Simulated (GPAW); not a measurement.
# AgAu in GPAW: the effect of target pressure

Crystal: AgAu.

```
Au Ag
1.0
     2.93517    0.00000    0.00000
    -1.46758    2.54193    0.00000
     0.00000    0.00000    4.69691
Au Ag
1 1
Cartesian
  1.4676 0.8473 0.0000
  0.0000 0.0000 2.3485
```

The cell comes from a database or a generator and needn't be the stable form of this composition.

Alike in all runs:

- Program: GPAW 26.7.0
- Task: relaxation of cell and atoms
- Functional: PBEsol
- Potentials or basis: PAW data sets generated in the run's folder for this functional
- Cutoff: 600 eV
- Basis: pw
- k mesh: 8 × 8 × 4
- Occupations: fermi-dirac, width 0.05 eV
- Spin: no spin polarisation

Each run relaxes the cell or the atoms first.

```csv
target pressure,target pressure,relaxed volume (Å³/atom)
0 GPa,-,17.01
2 GPa,2 GPa,16.80
5 GPa,5 GPa,16.48
10 GPa,10 GPa,?
20 GPa,20 GPa,15.32
30 GPa,30 GPa,14.78
```

What does the run with target pressure 10 GPa give?

Relaxed volume 16.02 Å³/atom.

Worked out: In Murnaghan's law V^(-B') rises as a straight line in P. The other rows fit best with B' = 5.4, V0 = 17.02 Å³/atom and B0 = 142 GPa, which gives 16.03 Å³/atom at 10 GPa, against the run's 16.02.

Caveats: with these Cu and Au data sets, volumes or pressures lay over 1.5 % or 2 GPa off other programs in two to four cells of ten; the real-space grid changes only in steps as the cell moves; the volume moved by over 15 % at a fixed basis, so the end points are rough (some runs).

Cost: 6 timed runs behind this (PBEsol cell relaxation; inputs of 2 atoms) took 39 to 92 s of wall time each (median 60 s), on one thread of Intel Xeon 6975P-C (Granite Rapids). The hosts were shared with other jobs.
